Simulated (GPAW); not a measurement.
Crystal: HgTe (Coloradoite).

```
Hg Te
1.0
     0.00000    3.21450    3.21450
     3.21450    0.00000    3.21450
     3.21450    3.21450    0.00000
Hg Te
1 1
Cartesian
  0.0000 0.0000 0.0000
  4.8217 4.8217 4.8217
```

```yaml
Program: GPAW 26.7.0
Task: relaxation of cell and atoms
Functional: PBE
Potentials_or_basis: GPAW PAW data sets (gpaw-data 1.2.1)
Cutoff: 600 eV
Basis: pw
k_mesh: 7 × 7 × 7
Occupations: fermi-dirac, width 0.05 eV
Spin: no spin polarisation
```

At the start: pressure 4.5 GPa; volume 33.22 Å³/atom.

**Question.** Where does the relaxation end?

**Answer.** Over 4 steps the energy falls by 45.2 meV/atom and the volume is 36.70 Å³/atom (+10.5 %); space group F-43m (No. 216, to 0.05 Å).

Step by step:
| step | energy change (eV) | largest force (eV/Å) | pressure (GPa) | volume (Å³) |
| --- | --- | --- | --- | --- |
| 1 | 0.0000 | 0.0000 | 4.51 | 66.43 |
| 2 | -0.0334 | 0.0000 | 3.44 | 67.78 |
| 3 | -0.0893 | 0.0000 | 0.40 | 72.67 |
| 4 | -0.0904 | 0.0000 | 0.05 | 73.39 |

Final structure:
```
Hg Te
1.0
     0.00000    3.32308    3.32308
     3.32308    0.00000    3.32308
     3.32308    3.32308    0.00000
Hg Te
1 1
Direct
  0.00000 0.00000 0.00000
  0.75000 0.75000 0.75000
```

Caveat: the real-space grid changes only in steps as the cell moves; the volume moved by +10 % from the deposited cell, more than functionals usually miss.

Run time: the PBE cell relaxation behind this (2 atoms in its input) needed 61 s on one thread of Arm Neoverse V2. The host was shared, so the time is rough.
